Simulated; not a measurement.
# TiCo3: the cost of one run

Computed with an electronic-structure code (DFT PBE, scalar-relativistic, plane waves, PAW, unless a step's input says otherwise).

1 further run of the same task is left out (it didn't finish). Runs told in other sessions of the task aren't counted.

## 1. The starting structure

Symmetry: Pm-3m, No. 221, cubic system. The conventional cell has a = 3.614 Å, b = 3.614 Å, c = 3.614 Å, α = 90.00°, β = 90.00°, γ = 90.00°. Ti (site symmetry m-3m) is surrounded by 12 Co at 2.56 Å. Co (site symmetry 4/mmm) is surrounded by 4 Ti at 2.56 Å and 8 Co at 2.56 Å.

Coordinates:

```cif
data_structure
_symmetry_space_group_name_H-M 'P 1'
_symmetry_Int_Tables_number 1
_cell_length_a 3.6140
_cell_length_b 3.6140
_cell_length_c 3.6140
_cell_angle_alpha 90.000
_cell_angle_beta 90.000
_cell_angle_gamma 90.000
_cell_volume 47.20
loop_
_atom_site_label
_atom_site_type_symbol
_atom_site_fract_x
_atom_site_fract_y
_atom_site_fract_z
_atom_site_occupancy
Ti1 Ti 0.00000 0.00000 0.00000 1
Co1 Co 0.00000 0.50000 0.50000 1
Co2 Co 0.50000 0.00000 0.50000 1
Co3 Co 0.50000 0.50000 0.00000 1
```

The start is a polymorph listed in a database, not an invented cell.

## 2. A first look at the guess

input.yaml reads:

```yaml
crystal:
  lattice:
    - [3.61400008, 0.0, 0.0]
    - [0.0, 3.61400008, 0.0]
    - [0.0, 0.0, 3.61400008]
  atoms:
    - { symbol: Ti, position: [0.0, 0.0, 0.0] }
    - { symbol: Co, position: [0.0, 0.5, 0.5], spin: 3.0 }
    - { symbol: Co, position: [0.5, 0.0, 0.5], spin: 3.0 }
    - { symbol: Co, position: [0.5, 0.5, 0.0], spin: 3.0 }
basis:
  ecutwfc: 420
kpoints:
  mp_grid: { grid: [6, 6, 6] }
hamiltonian:
  xc: pbe
scf:
  occupations: { method: gaussian, width: 0.1 }
  lower_state_search: "off"
output:
  forces: true
  stress: true
  eigenvalues: true
  populations: true
magnetization:
  spin_polarized: true
```

Command:

```bash
$ dft run input.yaml --threads 1 --pin off --max-ram 2560MiB --backend cpu --events-out ev --progress --plain --runs-dir out
```

Q: Estimate wall time and peak memory on 1 thread of Intel Xeon Platinum 8488C (Sapphire Rapids), shared host.

About 5.4 s, with a peak of 0.43 GiB.
